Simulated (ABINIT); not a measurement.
HgS:

```
CELL_PARAMETERS angstrom
0.00000 2.92585 2.92585
2.92585 0.00000 2.92585
2.92585 2.92585 0.00000
ATOMIC_POSITIONS crystal
Hg 0.00000 0.00000 0.00000
S 0.75000 0.75000 0.75000
```

Measurements of this composition are mostly on another form, of space group No. 152.

Base run:

```yaml
Program: ABINIT 10.8.3 (patched build)
Functional: PBEsol
Potentials_or_basis: JTH PAW PBE v2.0
Cutoff: 544 eV
k_mesh: 8 × 8 × 8
Occupations: fermi-dirac, width 0.05 eV
Spin: no spin polarisation
```

Its results: band gap on the k mesh none (metal or under the smearing width); pressure 1.0 GPa.

After a change of settings the same cell gave: band gap on the k mesh none (metal or under the smearing width); pressure 5.9 GPa. Which change was it?
A. functional from PBEsol to PBE; k mesh from 8 × 8 × 8 to 10 × 10 × 10
B. k mesh from 8 × 8 × 8 to 6 × 6 × 6
C. functional from PBEsol to OLYP
D. functional from PBEsol to LDA; potentials or basis from JTH PAW PBE v2.0 to PseudoDojo NC SR LDA v0.4.1 standard; cutoff from 544 eV to 816 eV; valence electrons from 18 to 26

C.

OLYP binds less tightly than PBEsol, so the same cell stands under more pressure.

Caveats: the PAW data sets were made with another functional, which shifts forces and pressure a little; spin-orbit coupling is left out, which moves the levels of the heavy elements.

Wall time of the runs with 2 atoms in the input: PBEsol single point, 38 s; PBE single point, 87 s; PBEsol band structure, 2.5 min; OLYP band structure (2 runs), 1.7 to 3.9 min each; LDA band structure, 3.7 min. They ran on one thread of Arm Neoverse V1. Launch command: `abinit run.abi > log 2>&1`. Each time covers all that its run computed. The hosts were shared, so the times are rough.
